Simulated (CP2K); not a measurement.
# AlCo (Pm-3m) in CP2K: a series of runs

One crystal, AlCo, is run at these levels: PBEsol, LDA, r2SCAN; tasks: band structure.

Program: CP2K 2026.2. These are calculated values, not measurements. Logs are shortened: lines on timing, memory, paths and dates and some standing lists are left out, and cuts for length are marked.

## Step 1: Starting point

It takes space group Pm-3m (No. 221, cubic). The conventional cell has a = 2.819 Å, b = 2.819 Å, c = 2.819 Å, α = 90.00°, β = 90.00°, γ = 90.00°. Co (site symmetry m-3m) has 8 Al at 2.44 Å as nearest neighbours. Al (site symmetry m-3m) has 8 Co at 2.44 Å as nearest neighbours.

The cell is a database's computed one.

## Step 2: Band structure, PBEsol, collinear spin, ferromagnetic start

Input file alco_bands.inp:

```
&GLOBAL
  PROJECT alco_bands
  RUN_TYPE ENERGY_FORCE
  PRINT_LEVEL LOW
&END GLOBAL
&FORCE_EVAL
  METHOD QS
  STRESS_TENSOR ANALYTICAL
  &DFT
    BASIS_SET_FILE_NAME BASIS_MOLOPT_UZH
    POTENTIAL_FILE_NAME POTENTIAL_UZH
    UKS T
    MULTIPLICITY 3
    &MGRID
      CUTOFF 850
      REL_CUTOFF 60
      NGRIDS 5
    &END MGRID
    &QS
      METHOD GPW
      EPS_DEFAULT 1.0E-9
    &END QS
    &KPOINTS
      SCHEME MONKHORST-PACK 9 9 9
      GAMMA_CENTERED T
      SYMMETRY T
      SYMMETRY_BACKEND SPGLIB
    &END KPOINTS
    &SCF
      SCF_GUESS ATOMIC
      EPS_SCF 1.0E-6
      MAX_SCF 150
      ADDED_MOS 13 15
      CHOLESKY OFF
      EPS_EIGVAL 1.0E-7
      &DIAGONALIZATION ON
        ALGORITHM STANDARD
      &END DIAGONALIZATION
      &MIXING ON
        METHOD PULAY_MIXING
        ALPHA 0.4
        BETA 1.5
        NBUFFER 6
      &END MIXING
      &SMEAR ON
        METHOD FERMI_DIRAC
        ELECTRONIC_TEMPERATURE [K] 1160.452
      &END SMEAR
    &END SCF
    &XC
      &XC_FUNCTIONAL
        &PBE
          PARAMETRIZATION PBESOL
        &END PBE
      &END XC_FUNCTIONAL
    &END XC
    &PRINT
      &KPOINTS ON
      &END KPOINTS
      &MULLIKEN ON
      &END MULLIKEN
      &MO ON
        ENERGIES T
        OCCUPATION_NUMBERS T
        &EACH
          QS_SCF 0
        &END EACH
        ADD_LAST NUMERIC
      &END MO
      &BAND_STRUCTURE
        FILE_NAME bands.bs
        ADDED_MOS 2
        &KPOINT_SET
          UNITS B_VECTOR
          NPOINTS 8
          SPECIAL_POINT GAMMA 0.00000000 0.00000000 0.00000000
          SPECIAL_POINT X 0.00000000 0.50000000 0.00000000
          SPECIAL_POINT M 0.50000000 0.50000000 0.00000000
          SPECIAL_POINT GAMMA 0.00000000 0.00000000 0.00000000
          SPECIAL_POINT R 0.50000000 0.50000000 0.50000000
          SPECIAL_POINT X 0.00000000 0.50000000 0.00000000
        &END KPOINT_SET
        &KPOINT_SET
          UNITS B_VECTOR
          NPOINTS 8
          SPECIAL_POINT M 0.50000000 0.50000000 0.00000000
          SPECIAL_POINT R 0.50000000 0.50000000 0.50000000
        &END KPOINT_SET
      &END BAND_STRUCTURE
    &END PRINT
  &END DFT
  &SUBSYS
    &CELL
      A 2.8194032100 0.0000000000 0.0000000000
      B 0.0000000000 2.8194032100 0.0000000000
      C 0.0000000000 0.0000000000 2.8194032100
      PERIODIC XYZ
    &END CELL
    &COORD
      SCALED
      Co  0.5000000000 0.5000000000 0.5000000000
      Al  0.0000000000 0.0000000000 0.0000000000
    &END COORD
    &KIND Co
      BASIS_SET DZVP-MOLOPT-PBE-GTH-q17
      POTENTIAL GTH-PBE-q17
      MAGNETIZATION 2.0
    &END KIND
    &KIND Al
      BASIS_SET DZVP-MOLOPT-PBE-GTH-q3
      POTENTIAL GTH-PBE-q3
    &END KIND
    &PRINT
      &ATOMIC_COORDINATES ON
      &END ATOMIC_COORDINATES
      &CELL ON
      &END CELL
    &END PRINT
  &END SUBSYS
  &PRINT
    &FORCES ON
    &END FORCES
    &STRESS_TENSOR ON
    &END STRESS_TENSOR
  &END PRINT
&END FORCE_EVAL
```

Potentials or basis: POTENTIAL_UZH Co GTH-PBE-q17, Al GTH-PBE-q3; DZVP-MOLOPT-PBE-GTH basis.

Command:

```
> OMP_NUM_THREADS=2 cp2k.psmp -i alco_bands.inp -o alco_bands.out
```

alco_bands.out:

```text

 CP2K| version string:                                       CP2K version 2026.2
 CP2K| Input file name                                            alco_bands.inp

 GLOBAL| Force Environment number                                              1
 GLOBAL| Basis set file name                                    BASIS_MOLOPT_UZH
 GLOBAL| Potential file name                                       POTENTIAL_UZH
 GLOBAL| MM Potential file name                                     MM_POTENTIAL
 GLOBAL| Coordinate file name                                      __STD_INPUT__
 GLOBAL| Method name                                                        CP2K
 GLOBAL| Project name                                                 alco_bands
 GLOBAL| Run type                                                   ENERGY_FORCE
 GLOBAL| FFT library                                                       FFTW3
[... 5 lines left out ...]
 GLOBAL| Global print level                                                  LOW
 GLOBAL| Total number of message passing processes                             1
 GLOBAL| Number of threads for this process                                    2
 GLOBAL| CPU model name                                                  UNKNOWN

 CELL| Volume [angstrom^3]:                                            22.411533
 CELL| Vector a [angstrom]:       2.819     0.000     0.000   |a| =     2.819403
 CELL| Vector b [angstrom]:       0.000     2.819     0.000   |b| =     2.819403
 CELL| Vector c [angstrom]:       0.000     0.000     2.819   |c| =     2.819403
 CELL| Angle (b,c), alpha [degree]:                                    90.000000
 CELL| Angle (a,c), beta  [degree]:                                    90.000000
 CELL| Angle (a,b), gamma [degree]:                                    90.000000
 CELL| Numerically orthorhombic:                                             YES
 CELL| Periodicity                                                           XYZ

 CELL_REF| Volume [angstrom^3]:                                        22.411533
 CELL_REF| Vector a [angstrom     2.819     0.000     0.000   |a| =     2.819403
 CELL_REF| Vector b [angstrom     0.000     2.819     0.000   |b| =     2.819403
 CELL_REF| Vector c [angstrom     0.000     0.000     2.819   |c| =     2.819403
 CELL_REF| Angle (b,c), alpha [degree]:                                90.000000
 CELL_REF| Angle (a,c), beta  [degree]:                                90.000000
 CELL_REF| Angle (a,b), gamma [degree]:                                90.000000
 CELL_REF| Numerically orthorhombic:                                         YES
 CELL_REF| Periodicity                                                       XYZ

[... 8 lines left out ...]
 TOTAL NUMBERS AND MAXIMUM NUMBERS

  Total number of            - Atomic kinds:                                   2
                             - Atoms:                                          2
                             - Shell sets:                                     2
                             - Shells:                                        13
                             - Primitive Cartesian functions:                 10
                             - Cartesian basis functions:                     45
                             - Spherical basis functions:                     39

  Maximum angular momentum of- Orbital basis functions:                        3
                             - Local part of the GTH pseudopotential:          2
                             - Non-local part of the GTH pseudopotential:      3

 MODULE QUICKSTEP: ATOMIC COORDINATES IN ANGSTROM

   Atom Kind Element         X             Y             Z       Z(eff)     Mass
      1    1 Co   27      1.409702      1.409702      1.409702  17.0000  58.9332
      2    2 Al   13      0.000000      0.000000      0.000000   3.0000  26.9815

 SCF PARAMETERS         Density guess:                                    ATOMIC
                        --------------------------------------------------------
                        max_scf:                                             150
                        max_scf_history:                                       0
                        max_diis:                                              4
[... 5 lines left out ...]
                        --------------------------------------------------------
                        level_shift [a.u.]:                             0.000000
                        added MOs                                        13   15
                        --------------------------------------------------------
                        Mixing method:                              PULAY_MIXING
                                                charge density mixing in g-space
                        --------------------------------------------------------
[... 24 lines left out ...]
 BRILLOUIN|     5           0.01646       -0.44444       -0.44444        0.00000
 BRILLOUIN|     6           0.03292       -0.44444       -0.33333       -0.33333
[... 27 lines left out ...]
 BRILLOUIN|    34           0.00823       -0.11111        0.00000        0.00000
 BRILLOUIN|    35           0.00137        0.00000        0.00000        0.00000
 *******************************************************************************

 Extrapolation method: initial_guess

 Spin 1

 Number of electrons:                                                         11
 Number of occupied orbitals:                                                 11
 Number of molecular orbitals:                                                24

 Spin 2

 Number of electrons:                                                          9
 Number of occupied orbitals:                                                  9
 Number of molecular orbitals:                                                24

 Number of orbital functions:                                                 39
 Number of independent orbital functions:                                     39

 SCF WAVEFUNCTION OPTIMIZATION

  Step     Update method      Time    Convergence         Total energy    Change
  ------------------------------------------------------------------------------
     1 NoMix/Diag. 0.40E+00    8.6     0.87425176      -147.8682494579 -1.48E+02
     2 Pulay/Diag. 0.40E+00    6.8     0.06836865      -146.7241139118  1.14E+00
     3 Pulay/Diag. 0.40E+00    6.9     0.07562053      -147.4652558661 -7.41E-01
     4 Pulay/Diag. 0.40E+00    6.9     0.06926081      -146.0797665981  1.39E+00
     5 Pulay/Diag. 0.40E+00    6.9     0.03252477      -147.3962091286 -1.32E+00
     6 Pulay/Diag. 0.40E+00    7.0     0.06207109      -147.3447336306  5.15E-02
     7 Pulay/Diag. 0.40E+00    6.8     0.01194127      -147.3026118392  4.21E-02
     8 Pulay/Diag. 0.40E+00    7.0     0.00333246      -147.3000697778  2.54E-03
     9 Pulay/Diag. 0.40E+00    6.9     0.00153862      -147.2969289009  3.14E-03
    10 Pulay/Diag. 0.40E+00    6.9     0.00020266      -147.2969629269 -3.40E-05
    11 Pulay/Diag. 0.40E+00    6.8     0.00011115      -147.2970497702 -8.68E-05
    12 Pulay/Diag. 0.40E+00    6.8     0.00003268      -147.2969619791  8.78E-05
    13 Pulay/Diag. 0.40E+00    6.7     0.00000181      -147.2969644827 -2.50E-06
    14 Pulay/Diag. 0.40E+00    6.6     0.00000043      -147.2969612511  3.23E-06

  *** SCF run converged in    14 steps ***

  Electronic density on regular grids:        -19.9999999871        0.0000000129
  Core density on regular grids:               19.9999999884       -0.0000000116
  Total charge density on r-space grids:        0.0000000013
  Total charge density g-space grids:           0.0000000013

  Overlap energy of the core charge distribution:               0.00000000000007
  Self energy of the core charge distribution:               -235.97599186764845
  Core Hamiltonian energy:                                     65.97839780693273
  Hartree energy:                                              38.43283084759744
  Exchange-correlation energy:                                -15.73129782617876
  Electronic entropic energy:                                  -0.00090021177603
  Fermi energy:                                                 0.43877625174112

  Total energy:                                              -147.29696125107688
  Total energy (extrapolated to T->0):                       -147.29651114518887

 MO| ALPHA EIGENVALUES AND OCCUPATION NUMBERS FOR K POINT 1
 MO|
 MO|  Index      Eigenvalue [a.u.]        Eigenvalue [eV]             Occupation
 MO|      1              -3.035355             -82.596203               1.000000
 MO|      2              -1.690314             -45.995777               1.000000
 MO|      3              -1.690312             -45.995736               1.000000
 MO|      4              -1.690312             -45.995736               1.000000
 MO|      5               0.282003               7.673683               1.000000
 MO|      6               0.291825               7.940957               1.000000
[... 406 lines left out ...]
 MO|     23               1.783943              48.543561               0.000000
 MO|     24               1.874666              51.012251               0.000000
 MO| Sum:                                                              10.000853
 MO| E(Fermi):            0.438776 a.u.         11.939709 eV

 [... the levels of further k-points ...]

  Integrated spin density:                                          0.0000000633
  Integrated absolute spin density:                                 0.0000002331

 !-----------------------------------------------------------------------------!
                     Mulliken Population Analysis

 #  Atom  Element  Kind  Atomic population (alpha,beta) Net charge  Spin moment
       1     Co       1         8.483873     8.483873     0.032253     0.000000
       2     Al       2         1.516127     1.516127    -0.032253    -0.000000
 # Total charge and spin       10.000000    10.000000    -0.000000     0.000000

 !-----------------------------------------------------------------------------!

 KPOINTS| Band Structure Calculation
 KPOINTS| Number of k-point sets                                               2
 KPOINTS| Number of added MOs/bands                                            2
 KPOINTS| Number of k-points in set    1                                      41
 KPOINTS| In units of b-vector [2pi/Bohr]
 KPOINTS| Special point     1       GAMMA     0.000000     0.000000     0.000000
 KPOINTS| Special point     2           X     0.000000     0.500000     0.000000
 KPOINTS| Special point     3           M     0.500000     0.500000     0.000000
 KPOINTS| Special point     4       GAMMA     0.000000     0.000000     0.000000
 KPOINTS| Special point     5           R     0.500000     0.500000     0.500000
 KPOINTS| Special point     6           X     0.000000     0.500000     0.000000
 KPOINTS| Number of k-points in set    2                                       9
 KPOINTS| In units of b-vector [2pi/Bohr]
 KPOINTS| Special point     1           M     0.500000     0.500000     0.000000
 KPOINTS| Special point     2           R     0.500000     0.500000     0.500000

 ENERGY| Total FORCE_EVAL ( QS ) energy [hartree]           -147.296961321547400

 FORCES| Atomic forces [hartree/bohr]
 FORCES|   Atom     x               y               z               |f|
 FORCES|      1  8.11015112E-08  8.11027963E-08  8.11053240E-08   1.40474881E-07
 FORCES|      2 -1.72208380E-10 -1.73667637E-10 -1.75811526E-10   3.01207349E-10
 FORCES| Sum     8.09293028E-08  8.09291286E-08  8.09295125E-08
 FORCES| Total atomic force                                       1.40173685E-07

 STRESS| Analytical stress tensor [bar]
 STRESS|                        x                   y                   z
 STRESS|      x        2.11255971715E+04   5.22064439160E-02   5.21794136980E-02
 STRESS|      y        5.22064439160E-02   2.11255957240E+04   5.21652594565E-02
 STRESS|      z        5.21794136980E-02   5.21652594565E-02   2.11260051950E+04
 STRESS| 1/3 Trace                                             2.11257326968E+04
 STRESS| Determinant                                           9.42834229300E+12

 STRESS| Eigenvectors and eigenvalues of the analytical stress tensor [bar]
 STRESS|                        1                   2                   3
 STRESS| Eigenvalues   2.11255442357E+04   2.11256339943E+04   2.11260198605E+04
 STRESS|      x          -0.701571128895      0.699094360035      0.138076163287
 STRESS|      y           0.712598377141      0.687940578240      0.137627445324
 STRESS|      z          -0.001226375199     -0.194948292063      0.980812754518
```

It took 1.9 min on 2 threads of Arm Neoverse N1, shared host; peak memory 0.38 GiB.

What came out:

```yaml
Free_energy: -4008.1542 eV
Pressure: 2.1 GPa
Net_moment: 0.00 μB per cell
Absolute_moment: 0.00 μB per cell
Mulliken_charges: Co +0.03; Al -0.03 e
```

Caveat: the starting moments collapsed, and a magnetic state may lie lower; Mulliken charges move with the basis; the potentials were made for another functional, which shifts forces and pressure; the basis of atomic orbitals isn't converged, which shifts pressures, moduli and gaps.

## Step 3: Band structure, LDA, collinear spin, ferromagnetic start

alco_bands.inp: that of step 2 with these lines changed.

```diff
@@ -10,3 +10,3 @@
     BASIS_SET_FILE_NAME BASIS_MOLOPT_UZH
-    POTENTIAL_FILE_NAME POTENTIAL_UZH
+    POTENTIAL_FILE_NAME GTH_POTENTIALS
     UKS T
@@ -16,3 +16,3 @@
       REL_CUTOFF 60
-      NGRIDS 5
+      NGRIDS 4
     &END MGRID
@@ -46,3 +46,3 @@
         METHOD FERMI_DIRAC
-        ELECTRONIC_TEMPERATURE [K] 1160.452
+        ELECTRONIC_TEMPERATURE 116.05
       &END SMEAR
@@ -51,5 +51,6 @@
       &XC_FUNCTIONAL
-        &PBE
-          PARAMETRIZATION PBESOL
-        &END PBE
+        &LDA_X
+        &END LDA_X
+        &LDA_C_PW
+        &END LDA_C_PW
       &END XC_FUNCTIONAL
@@ -71,6 +72,6 @@
         FILE_NAME bands.bs
-        ADDED_MOS 2
+        ADDED_MOS 4
         &KPOINT_SET
           UNITS B_VECTOR
-          NPOINTS 8
+          NPOINTS 10
           SPECIAL_POINT GAMMA 0.00000000 0.00000000 0.00000000
@@ -84,3 +85,3 @@
           UNITS B_VECTOR
-          NPOINTS 8
+          NPOINTS 10
           SPECIAL_POINT M 0.50000000 0.50000000 0.00000000
@@ -105,3 +106,3 @@
       BASIS_SET DZVP-MOLOPT-PBE-GTH-q17
-      POTENTIAL GTH-PBE-q17
+      POTENTIAL GTH-PADE-q17
       MAGNETIZATION 2.0
@@ -110,3 +111,3 @@
       BASIS_SET DZVP-MOLOPT-PBE-GTH-q3
-      POTENTIAL GTH-PBE-q3
+      POTENTIAL GTH-PADE-q3
     &END KIND
```

Potentials or basis: GTH_POTENTIALS Co GTH-PADE-q17, Al GTH-PADE-q3; DZVP-MOLOPT-PBE-GTH basis.

Command:

```
> OMP_NUM_THREADS=2 cp2k.psmp -i alco_bands.inp -o alco_bands.out
```

Run time: 2.3 min. Hardware: 2 threads of Arm Neoverse N1, shared host; peak memory 0.37 GiB.

It converged, with:

| Quantity | Value |
| --- | --- |
| Free energy | -4014.0949 eV |
| Pressure | -7.3 GPa |
| Net moment | 0.00 μB per cell |
| Absolute moment | 0.00 μB per cell |
| Mulliken charges | Co +0.13; Al -0.13 e |

Caveat: the starting moments collapsed, and a magnetic state may lie lower; Mulliken charges move with the basis; the basis of atomic orbitals isn't converged, which shifts pressures, moduli and gaps.

(Continued in part 2 of 2.)
